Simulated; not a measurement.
Here is a calculation.

The input input.yaml:

```yaml
crystal:
  lattice:
    - [-2.029189411, 2.029189411, 1.6607599896]
    - [2.029189411, -2.029189411, 1.6607599896]
    - [2.029189411, 2.029189411, -1.6607599896]
  atoms:
    - { symbol: Sn, position: [0.0, 0.0, 0.0] }
kpoints:
  mp_grid: { grid: [10, 10, 10] }
scf:
  occupations: { method: methfessel_paxton, width: 0.1 }
hamiltonian:
  xc: r2scan
  dispersion: d4
  pseudopotentials: { kind: all_electron, lapw: { basis_error: 0.001 } }
output:
  eigenvalues: true
  optics:
    e_range: [0, 8]
    de: 0.1
    sigma: 0.15
    nscf_kmesh: { grid: [12, 12, 12] }
    bands: { spectra_wanted_up_to: 8 }
```

Potentials or basis: all-electron LAPW, scalar-relativistic.

Run with:

```console
$ dft run input.yaml --threads 1 --pin off --max-ram 3072MiB --backend cpu --events-out ev --progress --plain --runs-dir out
```

Task: What does it give for the band gap on the k mesh?

Result: None (metal or under the smearing width).

Dielectric function (mean over the directions given):
```csv
energy (eV),real part,imaginary part
0.30,-12.99,28.88
0.40,37.92,11.05
0.60,43.67,73.83
0.80,-3.17,38.12
1.00,9.04,30.28
1.20,16.44,20.01
1.40,24.72,55.31
1.60,-21.96,43.84
1.80,-13.19,18.57
2.00,-8.37,19.60
2.20,-4.72,18.88
2.40,-14.59,20.89
2.60,-14.96,8.36
2.80,-6.16,5.46
3.00,-7.20,10.78
3.20,-9.29,7.15
3.40,-8.24,3.50
3.60,-5.32,3.50
3.80,-4.80,3.98
4.00,-5.61,3.41
4.20,-4.67,1.70
4.40,-3.16,1.81
4.60,-3.05,2.04
4.80,-2.81,1.23
5.00,-1.02,1.41
5.20,-1.74,3.33
5.40,-3.00,2.14
5.60,-2.41,0.94
5.80,-1.39,1.06
6.00,-0.73,1.50
6.20,-1.78,2.44
6.40,-2.31,1.10
6.60,-1.45,0.50
6.80,-0.95,1.02
7.00,-1.22,0.82
7.20,-1.17,0.78
7.40,-0.87,0.50
7.60,-0.71,0.49
7.80,-0.45,0.63
8.00,-0.59,0.59
```

Caveat: local fields and the highest empty bands are left out, which lowers the real part by some percent in wide-gap crystals; spectra need much finer meshes, so this one isn't converged; independent-particle spectra lack excitons; the intraband (Drude) part of a metal's response may be missing.

Cost: the run behind this needed 24 s of wall time on one thread of Intel Xeon at 2.7 GHz, with a peak memory of 0.36 GiB. The host was shared, so the time is rough. The program was a development build.
